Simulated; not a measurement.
# TaNi3 under changes of volume

One of the cells (12.259 Å³/atom); the others are scaled copies at fixed shape and fractional positions:

```xyz
4
Lattice="-1.8135 1.8135 3.7275 1.8135 -1.8135 3.7275 1.8135 1.8135 -3.7275" Properties=species:S:1:pos:R:3 pbc="T T T"
Ta    0.0000    0.0000    0.0000
Ni    0.0000    0.0000    3.7275
Ni    1.8135    0.0000    1.8638
Ni    0.0000    1.8135    1.8638
```

* Program: an electronic-structure code
* Functional: r2SCAN
* Potentials or basis: built-in PAW
* Cutoff: 500 eV (not typed: the program's choice for these potentials)
* k mesh: 10 × 10 × 10
* Occupations: fermi-dirac, width 0.05 eV
* Spin: collinear spin, ferromagnetic start
* Starting moments: [0.0, 1.0, 1.0, 1.0] μB

| volume (Å³/atom) | energy over the lowest point (meV/atom) | pressure (GPa) |
| --- | --- | --- |
| 11.523 | ? | ? |
| 11.769 | 3.66 | 5.1 |
| 12.014 | 0.00 | -0.2 |
| 12.259 | 3.92 | -4.8 |
| 12.504 | 14.61 | -9.0 |
| 12.749 | 31.34 | -12.7 |
| 12.994 | 53.48 | -16.1 |

Question: What does the run at 11.523 Å³/atom give?

Answer: Energy over the lowest point 15.80 meV/atom; pressure 10.9 GPa.

Worked out: A Birch-Murnaghan fit of order 3 (a polynomial in V^(-2/3)) to the other rows has its minimum at 12.01 Å³/atom with B0 = V·E''(V) = 244 GPa and B' = 4.5 at fixed shape and positions, which overstates the stiffness. It gives 15.87 meV/atom at 11.523 Å³/atom, against the run's 15.80, and -dE/dV = 11.0 GPa, against 10.9.

Energies are extrapolated to zero smearing.

Caveats: the magnetic or orbital state may not be the lowest; the PAW data sets come from PBE, with cores solved anew for the run's functional, which leaves a small shift of forces and pressure; the starting moments weren't kept.

Cost: 7 timed runs behind this (r2SCAN single point; inputs of 4 atoms) took 52 to 72 s of wall time each (median 59 s), on 2 threads of Arm Neoverse V2. Launch command: `dft run input.yaml --threads 2 --pin off --max-ram 5632MiB --backend cpu --events-out ev --progress --plain --runs-dir out`. The hosts were shared with other jobs. The program was a development build.
